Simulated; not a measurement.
CoGe (C2/m), clamped-ion strain scan

The calculation used DFT PBEsol, scalar-relativistic, plane waves, PAW. The runs took a 420 eV cutoff, a Γ-centred 12×12×8 mesh and Gaussian smearing (0.15 eV). No spin polarisation. A magnetic state may lie lower. Energies are free energies at this smearing, counted from the undisturbed cell; pressure is positive in compression.

The undisturbed cell (relaxed at this level; it needn't be the usual structure):

```
Co Ge
1.0
     5.75947   -1.85668   -0.00602
     5.75947    1.85668   -0.00602
    -0.80134    0.00000    4.79743
Co Ge
4 4
Direct
  0.00000 0.00000 0.00000
  0.00000 0.00000 0.50000
  0.80278 0.80278 0.67299
  0.19722 0.19722 0.32701
  0.81663 0.81663 0.18106
  0.18337 0.18337 0.81894
  0.56957 0.56957 0.28143
  0.43043 0.43043 0.71857
```

The cell is strained by ε times the Voigt pattern (0, 0, 0, 0, 1, 0) (xx, yy, zz, yz, xz, xy; engineering shear) with fractional coordinates fixed. The cell is metallic on the mesh throughout.

Over the sampled range (-0.1500 to 0.1125), is the undisturbed cell the lowest point?

Yes, every other sampled point lies higher.

The scan:

| ε | ΔE (meV/atom) |
| --- | --- |
| -0.1500 | 89.1 |
| -0.0750 | 21.7 |
| 0.0000 | 0.0 |
| 0.0375 | 6.2 |
| 0.1125 | 53.8 |

Cost: 5 of the runs behind this (PBEsol single point; inputs of 8 atoms) took 42 to 89 s of wall time each (median 84 s), on 2 threads of Arm Neoverse V1 or Intel Xeon 6975P-C (Granite Rapids). Launch command: `dft run input.yaml --threads 2 --pin off --max-ram 5120MiB --backend cpu --events-out ev --progress --plain --runs-dir out`. The hosts were shared, and the program was a development build.
